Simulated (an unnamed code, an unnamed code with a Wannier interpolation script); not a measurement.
## From a coarse GW mesh to bands everywhere: MoS2 (2H monolayer)

G0W0 gives levels on a mesh alone; what do the bands of MoS2 (2H monolayer) look like between the points?

Method: PBE, Wannier functions and G0W0, plane waves, PAW, in the unnamed code.

**Experimental background.**

- Gap 1.7 eV: STS gap over single and lateral double sulfur vacancies; scanning tunnelling spectroscopy; 4.3 K; monolayer on graphite (“Probing the Relationship between Defects and Enhanced Mobility in MoS2 Monolayers Grown by Mo Foil”, 2024, arxiv:2405.17373).

- Gap 2.16 ± 0.02 eV: quasiparticle gap from STS, corrected for modulation broadening; scanning tunnelling spectroscopy; 5 K; monolayer (CVD-grown monolayer on epitaxial graphene) on epitaxial graphene on SiC (“Quantum-Confined Electronic States arising from Moir'e Pattern of MoS2-WSe2 Hetero-bilayers”, 2017, arxiv:1712.00116).

- Gap 2.44 eV: quasiparticle gap onset from absorbance critical point analysis; optical absorbance, critical point analysis; 300 K; monolayer (exfoliated monolayer on SiO2/Si) on SiO2 (“Impact of intrinsic and extrinsic imperfections on the electronic and optical properties of MoS2”, 2019, arxiv:1905.01242).

- Gap 1.88 eV: optical gap from PL peak; photoluminescence, 532 nm excitation; monolayer on quartz (“Slow cooling and efficient extraction of C-exciton hot carriers in MoS2 monolayer”, 2017, pmc:5227064).

- Gap 1.84 eV: optical direct gap, main PL peak; micro-photoluminescence, 488 nm excitation; 300 K; monolayer (CVD-grown monolayer flake, before ferroelectric poling) (“Reconfigurable Local Photoluminescence of Atomically-Thin Semiconductors via Ferroelectric-Assisted Effects”, 2019, pmc:6915559).

This is a selection; 32 further reports are not listed.

## 1. Set-up

The cell holds 3 atoms: 1 Mo and 2 S. Cell: a = 3.185 Å, b = 3.185 Å, c = 29.500 Å, α = 90.0°, β = 90.0°, γ = 120.0°. Vacuum lies along c.

The structure was relaxed with PBE. The structure was generated from a model, not taken from a measurement. The runs that relaxed it are not among those shown. The default PAW set here is soft_2. Its files were made with PBE. The Coulomb interaction is cut off across the vacuum.

## 2. PBE bands

The cheap functional maps the bands first; the places of the edges decide which points the dearer methods must see.

This step: DFT, PBE, plane waves, PAW.

The input, input.yaml:

```yaml
crystal:
  lattice:
    - [3.1851833438, 0.0, 0.0]
    - [-1.5925916719, 2.7584496915, 0.0]
    - [0.0, 0.0, 29.5]
  atoms:
    - { symbol: Mo, position: [0.3333333333, 0.6666666667, 0.5] }
    - { symbol: S, position: [0.6666666667, 0.3333333333, 0.5529690683] }
    - { symbol: S, position: [0.6666666667, 0.3333333333, 0.4470309317] }
  periodic: [true, true, false]
kpoints:
  mp_grid: { grid: [12, 12, 1] }
  band_path:
    path:
      - [0, 0, 0]
      - [0.5, 0, 0]
      - [0.3333333333333, 0.3333333333333, 0]
      - [0, 0, 0]
    npoints: 10
hamiltonian:
  xc: pbe
scf:
  occupations: { method: fermi_dirac, width: 0.02 }
  n_extra_bands: 127
output:
  eigenvalues: true
  fatbands: true
  write_density: true
  write_potential: true
  elf: true
  volumetric_format: npy
```

On the command line:

```bash
$ dft run input.yaml --threads 12 --pin off --max-ram 27648MiB --backend cpu --events-out ev --progress --plain --runs-dir out
```

Numbers of over 12 decimals in the logs are rounded to 6 here.

What it wrote:

```text
scf.n_extra_bands = 127 over 13 filled bands (N_el = 26.0): the run solves 140 bands
Engine: dft, x86_64-unknown-linux-gnu
Pseudopotentials: kind: paw
Pseudopotential: Mo, paw, valence charge 14, recommended cutoff 420 eV (normal), Mo.paw
Pseudopotential: S, paw, valence charge 6, recommended cutoff 420 eV (normal), S.paw
Functional definition: PBE
  parameter kappa = 0.804
  parameter beta = 0.066725
  exchange = pbe_x(kappa = kappa, mu = beta*pi^2/3)
  correlation = pbe_c(beta = beta)
Crystal: 3 atoms, lattice volume = 259.192 Å³
Basis set: ecut = 420 eV, 5127 PW (Γ)
Bands: 140, of which v1, the nominal top of the filled ones, is band 13 counted from 1 (12 counted from 0)
Symmetry: 12 space group operations
Space group: P-6m2 (ITA 187), of the structure as read, at distance tolerance 6.4e-5 Å
k-points: 19 of 144 (time reversal used)
Non-local potential: Mo, projectors of the file, l = 0: 3, l = 1: 2, l = 2: 2, l = 3: 1
Non-local potential: S, projectors of the file, l = 0: 2, l = 1: 2, l = 2: 2
PAW form: soft (Blöchl's): semilocal exchange-correlation on the pseudo side does not see the compensation charge
PAW one-centre angular grid: Mo, 590 points (default); XC on 64 Gauss nodes
PAW one-centre angular grid: S, 110 points (default); XC on 64 Gauss nodes
Initial density: superposition of atomic densities (neutral atoms: chi_scale 0, normalization atom), corrected by the library's trained network
Initial wavefunctions: pseudopotential atomic-orbital guess
Functional: x = pbe(κ = 0.804, μ = 0.219515), c = pbe(β = 0.066725)
SCF iter   1: F=—  HF=-6762.808190 eV  |F-HF|=—  |Δ(HF+E_count)|=         —  Δρ=2.44e-3  dr2=4.20e-3  ethr=1.77e-3  ⟨swp⟩=7.7  Hψ=17997  notcnv=0  defer=1629
preconditioner: auto → none  [insulator: Δε(μ)=1.645 eV  Ē_g=30.450 eV  σ=0.020 eV  W_gap=1.00  n_scr=16 (ndim 8)  ℏωp=9.8 eV  f_vac=0.762  D(μ)=0.00/eV (n_scr^D=0)  ε∞_Penn≈1.1]
SCF iter   2: F=—  HF=-6762.813434 eV  |F-HF|=—  |Δ(HF+E_count)|=   5.24e-3  Δρ=1.35e-3  dr2=2.33e-3  ethr=1.61e-5  ⟨swp⟩=4.2  Hψ=3656  notcnv=0  defer=2336
SCF iter   3: F=—  HF=-6762.816904 eV  |F-HF|=—  |Δ(HF+E_count)|=   3.47e-3  Δρ=1.26e-3  dr2=1.03e-2  ethr=8.96e-6  ⟨swp⟩=3.2  Hψ=763  notcnv=0  defer=2336  recentre
SCF iter   4: F=—  HF=-6762.816069 eV  |F-HF|=—  |Δ(HF+E_count)|=   8.35e-4  Δρ=2.44e-4  dr2=1.73e-4  ethr=8.96e-6  ⟨swp⟩=2.9  Hψ=640  notcnv=0  defer=2336
SCF iter   5: F=—  HF=-6762.816144 eV  |F-HF|=—  |Δ(HF+E_count)|=   7.49e-5  Δρ=3.95e-5  dr2=2.51e-6  ethr=6.64e-7  ⟨swp⟩=3.1  Hψ=653  notcnv=0  defer=2336
SCF iter   6: F=—  HF=-6762.816026 eV  |F-HF|=—  |Δ(HF+E_count)|=   1.19e-4  Δρ=1.38e-5  dr2=9.88e-7  ethr=9.66e-9  ⟨swp⟩=3.6  Hψ=742  notcnv=0  defer=2336
SCF iter   7: F=-6762.816026 eV  HF=-6762.816026 eV  |F-HF|=6.72e-8  |Δ(HF+E_count)|=   3.05e-7  Δρ=2.36e-6  dr2=1.53e-8  ethr=3.85e-10  ⟨swp⟩=24.6  Hψ=40388  notcnv=0
SCF 1 converged in 7 iterations: F = -6762.816026 eV  dr2 = 1.53e-8
[...]
NSCF: frozen V_eff on 31 k-points
WARN: The output density's exchange-correlation potential varies sharply where the density is thin. Do not read a vacuum level from v_tot or v_xc, or from such a field of the output density. On a cell that repeats whose density bears no net charge and no dipole along the vacuum's axis use v_es (v_loc + v_h of the components); under efield.dipole_correction with no amplitude use v_es + v_field, which holds any externa [...]
SCF converged after 7 iterations
Free energy (F): -6762.816026 eV
Harris-Foulkes:  -6762.816026 eV  (|F-HF|=6.72e-8)
Internal energy: -6762.816026 eV  (E = F + TS)
E sigma→0 (E₀):  -6762.816026 eV
Fermi energy:    -5.112413 eV
--- Per-component energies (eV) ---
  E_band       = -576.058637
  E_kinetic    = 654.875457
  E_local      = -43192.774224  (includes V_loc(G=0)·N_el)
  E_nonlocal   = 199.059982
  E_hartree    = 21160.183913
  E_xc         = -378.027463
  E_vxc        = -404.334142  (∫ρ·V_xc dr)
  E_paw        = -4401.469283  (= ΣΔE_a)
  E_vpaw       = -153.266118  (= ΣTr[D̂ρ^β])
  E_aug_tail   = 0.000042  (compensation charges beyond the density's cutoff)
  E_ewald      = 19195.335549
  E_smearing   = -0.000000  (= −TS)
  E_closure    = -0.000000  (closes the sum)
  Σ components = -6762.816026   (vs F -6762.816026, Δ=0.00e0)
--- Band table (eV; the first three rows and the last of 19) ---
  k-point 0: bands = [... 9 lower, -7.7046, -7.4462, -7.4462, -5.9393, -3.1883, -3.1883, -2.9404, -2.9404, ... 123 higher]
  k-point 1: bands = [... 9 lower, -8.1979, -7.6084, -7.1088, -5.9915, -3.3214, -3.2156, -3.0555, -3.0098, ... 123 higher]
  k-point 2: bands = [... 9 lower, -8.1460, -7.9909, -7.0159, -6.2260, -3.6444, -3.3748, -3.3237, -2.6000, ... 123 higher]
  k-point 18: bands = [... 9 lower, -9.4826, -8.8016, -8.0806, -5.9604, -4.2869, -2.8795, -2.4148, -1.0999, ... 123 higher]
  ° read free of the cell's end (the report's vacuum.weakly_bound_levels)
  °? not known for the slab's own: over its row's bound_up_to_ev there, or no deeper under its free states than its continued_xc_part_ev in size
```

Wall time 14 s (12 threads of Intel Xeon 6975P-C (Granite Rapids), shared host); peak memory 2.8 GiB; 2.6 min of CPU time.

In the SCF lines HF is the Harris–Foulkes energy and dr2 the Hartree energy of the density residual, in eV; the loop may stop once dr2 is under the threshold and the program's other checks hold. Hψ counts applications of the Hamiltonian.

Numbers from this step:

- filled bands: 13
- gap: 1.652 eV
- valence top at: Γ
- conduction bottom at: K
- least direct gap: 1.673 eV

The gap is indirect, with the least direct gap 0.02 eV higher.

ELF in the ca plane at fractional y = 0.333, with atoms of S within 0.2 Å of it. It is the smooth field of the valence electrons, not physical close to the nuclei.

Ten even steps from '0' (0.00) to '9' (0.95), each cell a mean:
```
00000000000000136888887312588898742000000000
00000000000001368997467523774599974100000000
00000000000001368995037523750299975200000000
00000000000000258997577423775699874100000000
00000000000000125788886312578888631000000000
00000000000000001234542232235442100000000000
00000000000000000001111243112100000000000000
00000000000000001345653222245553200000000000
```
Columns run along c (16.0 Å, from fractional 0.20 to 0.74 of the cell), rows up along a (3.2 Å). Atoms in or near the plane, at fractional coordinates: S at (0.55, 0.67), S at (0.45, 0.67).

Valence density in the ca plane at fractional y = 0.333, with atoms of S within 0.2 Å of it. It is the smooth field of the valence electrons, not physical close to the nuclei.

Values in units of 1e-1 e/Å³, 5 rows by 16 columns, each cell a mean:
```
0.0 0.0 0.0 0.0 0.0 0.2 3.6 9.1 4.7 4.8 9.1 3.4 0.1 0.0 0.0 0.0
0.0 0.0 0.0 0.0 0.0 0.2 6.2 7.4 5.6 5.8 7.4 5.9 0.2 0.0 0.0 0.0
0.0 0.0 0.0 0.0 0.0 0.2 3.7 9.0 4.8 4.9 9.0 3.5 0.1 0.0 0.0 0.0
0.0 0.0 0.0 0.0 0.0 0.1 0.8 2.8 5.0 4.9 2.8 0.8 0.1 0.0 0.0 0.0
0.0 0.0 0.0 0.0 0.0 0.1 0.8 2.6 4.8 4.7 2.6 0.7 0.1 0.0 0.0 0.0
```
Columns run along c (16.0 Å, from fractional 0.20 to 0.74 of the cell), rows up along a (3.2 Å). Atoms in or near the plane, at fractional coordinates: S at (0.55, 0.67), S at (0.45, 0.67).

## 3. Wannier functions (Mo:4d S:3p) on 24×24×1

Localised functions give a small Hamiltonian that interpolates between mesh points at no cost.

This step: maximally localised Wannier functions, PBE, plane waves, PAW.

input.yaml, the sections that differ from step 2:

```yaml
kpoints:
  mp_grid: { grid: [12, 12, 1] }
scf:
  occupations: { method: fixed }
  n_extra_bands: 127
output:
  wannier:
    kmesh: [24, 24, 1]
    projections: [{ species: Mo, l: d, shell: 4 }, { species: S, l: p, shell: 3 }]
    minimise: true
    write_hr: true
    seedname: w
    conv_tol: 1.0e-07
    max_iter: 4000
    disentanglement:
      window: [-11.84, -0.09]
      frozen_window: [-11.84, -3.09]
      conv_tol: 1.0e-08
# crystal, hamiltonian: as in step 2
```

What it wrote:

```text
[...]
Crystal: 3 atoms, lattice volume = 259.192 Å³
Basis set: ecut = 420 eV, 5127 PW (Γ)
Bands: 140, of which v1, the nominal top of the filled ones, is band 13 counted from 1 (12 counted from 0)
Symmetry: 12 space group operations
[...]
k-points: 19 of 144 (time reversal used)
[...]
SCF iter   1: F=—  HF=-6762.807985 eV  |F-HF|=—  |Δ(HF+E_count)|=         —  Δρ=2.44e-3  dr2=4.32e-3  ethr=1.77e-3  ⟨swp⟩=5.4  Hψ=9675  notcnv=0  defer=2365
[...]
SCF iter   7: F=-6762.816026 eV  HF=-6762.816026 eV  |F-HF|=4.85e-8  |Δ(HF+E_count)|=   5.33e-7  Δρ=3.57e-6  dr2=3.35e-8  ethr=3.85e-10  ⟨swp⟩=25.9  Hψ=46161  notcnv=0
SCF 1 converged in 7 iterations: F = -6762.816026 eV  dr2 = 3.35e-8
[...]
NSCF: frozen V_eff on 64 k-points
the Wannier pass solved 64 of the 576 points of its mesh, and has the states at the others by symmetry: states obtained by the crystal's operations at points that were solved too leave a residual of 6.09e-13 eV (read by the count's bands and the next), within 8.33e-6 eV
SCF converged after 7 iterations
Free energy (F): -6762.816026 eV
[...]
Internal energy: -6762.816026 eV  (E = F + TS)
E sigma→0 (E₀):  -6762.816026 eV
Fermi energy:    -5.939281 eV
[...]
--- Band table (eV; the first three rows and the last of 19) ---
  k-point 0: bands = [... 9 lower, -7.7046, -7.4462, -7.4462, -5.9393, -3.1884, -3.1884, -2.9404, -2.9404, ... 123 higher]
  k-point 1: bands = [... 9 lower, -8.1980, -7.6084, -7.1088, -5.9915, -3.3214, -3.2156, -3.0556, -3.0098, ... 123 higher]
  k-point 2: bands = [... 9 lower, -8.1460, -7.9909, -7.0159, -6.2260, -3.6444, -3.3749, -3.3237, -2.6000, ... 123 higher]
  k-point 18: bands = [... 9 lower, -9.4826, -8.8016, -8.0806, -5.9604, -4.2869, -2.8795, -2.4149, -1.0999, ... 123 higher]
  ° read free of the cell's end (the report's vacuum.weakly_bound_levels)
[...]
Wannier search: line search 1 of at most 4000: gauge-dependent spread (as the search counts it) 1.0483678 Å², largest recent change 3.1e-1 Å² and fall left 2.7e-5 Å² against conv_tol 1.0e-7 Å², 0 stops escaped
```

Run time: 28 s. Hardware: 12 threads; peak memory 7.4 GiB.

This step gave:

```yaml
gauge_invariant_spread: 17.98 Å²
diagonal_spread: 0.02506 Å²
off_diagonal_spread: 1.016 Å²
total_spread: 19.02 Å²
least_projectability: 0.5176
localisation_steps: 47
disentanglement_steps: 12
r_m_s_interpolation_error: 3.66e-5 eV
r_m_s_error_near_the_gap: 3.15e-5 eV
```

Near the gap the model misses directly solved bands by 0.0 meV r.m.s. and by 0 meV at most in the window tested. This tests the starting bands, not the corrections carried with them.

Wannier functions, by row:

```
function   x (Å)  y (Å)  z (Å)  spread (Å²)  nearest atom  distance (Å)
       1    0.09  1.891  14.75        1.657           Mo1         0.105
       2   0.007  1.793  14.75        1.857           Mo1         0.047
       3  -0.007  1.886  14.75        1.857           Mo1         0.047
       4       0  1.734  14.75        1.657           Mo1         0.105
       5  -0.091  1.891  14.75        1.657           Mo1         0.105
       6   1.525  0.959  16.31        1.723            S2         0.078
       7    1.66  0.958  16.31        1.722            S2         0.078
       8   1.593  0.841  16.31        1.723            S2         0.078
       9   1.525  0.959  13.19        1.723            S3         0.078
      10    1.66  0.959  13.19        1.722            S3         0.078
      11   1.593  0.841  13.19        1.723            S3         0.078
```

Frozen up to 2.85 eV; above it the model need not follow the bands. The electronic bands at the labelled points (eV, zero at the valence-band top):

```
  point  band 10  band 11  band 12  band 13  band 14  band 15  band 16  band 17
      Γ    -1.77    -1.51    -1.51     0.00     2.75     2.75     3.00     3.00
halfway    -2.48    -1.79    -1.32    -0.72     2.17     2.35     2.89     3.76
      M    -3.16    -1.86    -0.98    -0.63     2.23     2.74     3.85     4.29
halfway    -3.12    -2.35    -1.87    -0.32     2.12     3.02     3.49     4.37
      K    -3.54    -2.86    -2.14    -0.02     1.65     3.06     3.52     4.84
halfway    -3.17    -1.97    -1.04    -0.79     1.93     2.46     2.66     4.16
      Γ    -1.77    -1.51    -1.51     0.00     2.75     2.75     3.00     3.00
```

The same for Kohn-Sham, solved directly:

```
point  band 10  band 11  band 12  band 13  band 14  band 15  band 16  band 17
    Γ    -1.77    -1.51    -1.51     0.00     2.75     2.75     3.00     3.00
    M    -3.16    -1.86    -0.98    -0.63     2.23     2.74     3.85     4.29
    K    -3.54    -2.86    -2.14    -0.02     1.65     3.06     3.52     4.84
    Γ    -1.77    -1.51    -1.51     0.00     2.75     2.75     3.00     3.00
```

## 4. G0W0 at every point of the mesh: 12×12×1 mesh, 421 empty bands, screening to 80 eV

G0W0 replaces the xc potential by the self-energy, built once from these orbitals. Only a window of levels is corrected, while the sums run over the empty bands that the input names.

This step: G0W0 on PBE, plane waves, PAW.

input.yaml, the sections that differ from step 3:

```yaml
scf:
  occupations: { method: fixed }
gw:
  n_empty_bands: 421
  ecut_chi: 80.0
  qp_bands: [v7, c3]
  screening: { model: contour_deformation }
# crystal, kpoints, hamiltonian: as in step 3
# output: removed
```

What it wrote:

```text
[...]
Crystal: 3 atoms, lattice volume = 259.192 Å³
Basis set: ecut = 420 eV, 5127 PW (Γ)
Bands: 17, of which v1, the nominal top of the filled ones, is band 13 counted from 1 (12 counted from 0)
Symmetry: 12 space group operations
[...]
k-points: 19 of 144 (time reversal used)
[...]
SCF iter   1: F=—  HF=-6762.806281 eV  |F-HF|=—  |Δ(HF+E_count)|=         —  Δρ=2.45e-3  dr2=4.73e-3  ethr=1.77e-3  ⟨swp⟩=7.8  Hψ=2208  notcnv=0  defer=34
[...]
SCF iter   7: F=-6762.816026 eV  HF=-6762.816026 eV  |F-HF|=1.04e-7  |Δ(HF+E_count)|=   6.78e-7  Δρ=4.71e-6  dr2=2.80e-8  ethr=3.85e-10  ⟨swp⟩=11.3  Hψ=2033  notcnv=0
SCF 1 converged in 7 iterations: F = -6762.816026 eV  dr2 = 2.80e-8
[...]
G₀W₀ screening: q 1/19
[... further progress lines ...]
SCF converged after 7 iterations
Free energy (F): -6762.816026 eV
[...]
Internal energy: -6762.816026 eV  (E = F + TS)
E sigma→0 (E₀):  -6762.816026 eV
Fermi energy:    -5.939375 eV
[...]
--- Band table (eV; the first three rows and the last of 19) ---
  k-point 0: bands = [... 9 lower, -7.7046, -7.4463, -7.4463, -5.9394, -3.1884, -3.1884, -2.9405, -2.9405]
  k-point 1: bands = [... 9 lower, -8.1980, -7.6085, -7.1088, -5.9916, -3.3215, -3.2157, -3.0556, -3.0099]
  k-point 2: bands = [... 9 lower, -8.1461, -7.9910, -7.0159, -6.2261, -3.6445, -3.3749, -3.3238, -2.6001]
  k-point 18: bands = [... 9 lower, -9.4826, -8.8016, -8.0806, -5.9605, -4.2870, -2.8796, -2.4150, -1.1000]
--- G₀W₀: contour deformation, 7 samples at zero and on the imaginary axis and 6 off it, 144 q-points, 421 empty bands' worth ---
  eigenvalues of the whole cell's RPA ε∞ on this k-mesh (on a slab, of 1 + 4πα/V) = 1.1669, 3.9011, 3.9011; static W/v taken at q = 0 is 0.484624
  bands read: the sum over 434 bands ends inside a degenerate multiplet in 1 slot, whose members it reads at an even weight; the widest, k=0: bands 434 to 435 (counted from 1) at 1/2 each
    ik  band        ε_KS         Σx   Σc(E_QP)       V_xc       Z   E_QP_lin       E_QP  E_QP is
     0     7    -11.5317   -18.9939     4.2421   -14.4607  0.6477   -11.8263   -11.8228  root
     0     8     -8.5498   -20.3900     2.4352   -17.8502  0.6744    -8.6547    -8.6544  root
     0     9     -8.5498   -20.3900     2.4352   -17.8502  0.6744    -8.6547    -8.6544  root
     0    10     -7.7046   -17.3655     2.5931   -14.2704  0.7042    -8.2164    -8.2065  root
     0    11     -7.4463   -20.2011     1.5290   -18.5787  0.7152    -7.5399    -7.5396  root
     0    12     -7.4463   -20.2011     1.5290   -18.5787  0.7152    -7.5399    -7.5396  root
     0    13     -5.9394   -18.6042     0.8278   -17.6692  0.7166    -6.0467    -6.0465  root
     0    14     -3.1884   -13.7110    -4.0049   -18.4387  0.7178    -2.4489    -2.4656  root
     0    15     -3.1884   -13.7110    -4.0049   -18.4387  0.7178    -2.4489    -2.4656  root
     0    16     -2.9405   -13.9460    -4.0185   -18.6211  0.6977    -2.2658    -2.2839  root
     1     7    -11.4153   -18.9919     4.1673   -14.5288  0.6614   -11.7206   -11.7111  root
     1     8     -8.7771   -20.1512     2.5779   -17.4477  0.6699    -8.9034    -8.9028  root
     1     9     -8.4433   -20.3480     2.3848   -17.8507  0.6759    -8.5562    -8.5557  root
     1    10     -8.1980   -18.8505     2.3857   -16.1549  0.6940    -8.5122    -8.5079  root
[...]
18    12     -8.0806   -19.8730     2.7174   -16.8518  0.6848    -8.3886    -8.3844  root
    18    13     -5.9605   -19.2193     0.3434   -18.8925  0.7194    -5.9439    -5.9439  root
    18    14     -4.2870   -16.2191    -3.5379   -20.5040  0.7161    -3.5254    -3.5400  root
    18    15     -2.8796   -12.6897    -4.4061   -17.8454  0.7180    -2.1100    -2.1300  root
    18    16     -2.4150   -15.2418    -4.9188   -20.8592  0.6721    -1.6808    -1.7164  root
```

Run time: 14 min. Hardware: 12 threads; peak memory 8.6 GiB; 1.9 h of CPU time.

This step gave:

```
bands summed                                 : 434
plane waves in the screening matrix          : 421
q-points in the mesh                         : 144
G0W0 gap on the mesh                         : 2.404 eV
k of the valence top                         : 0.3333, 0.3333, 0
k of the conduction bottom                   : 0.3333, 0.3333, 0
starting gap on the mesh                     : 1.652 eV
Z at the valence top                         : 0.7194
Z at the conduction bottom                   : 0.7161
least direct G0W0 gap on the computed points : 2.404 eV
```

The gap on the mesh goes from 1.65 eV to 2.40 eV, a correction of +0.75 eV, though a band edge has moved to another state.

[end of part 1 of 2]

[Paths, hosts, dates, memory and timing lines, banners, echoed tables and standing remarks are left out of the program output.]

[Logs are printed without paths, hosts, clocks, repeated set-up lines and the standing remarks that a program may print on its own settings, such as how far it seeks lower states.]

[Runs of the session that timed out or met a known fault of the program may be left out.]

[Hosts, paths, dates, database ids (printed as entryN), source tags and the programs' standing remarks are cut or masked in the printed files.]
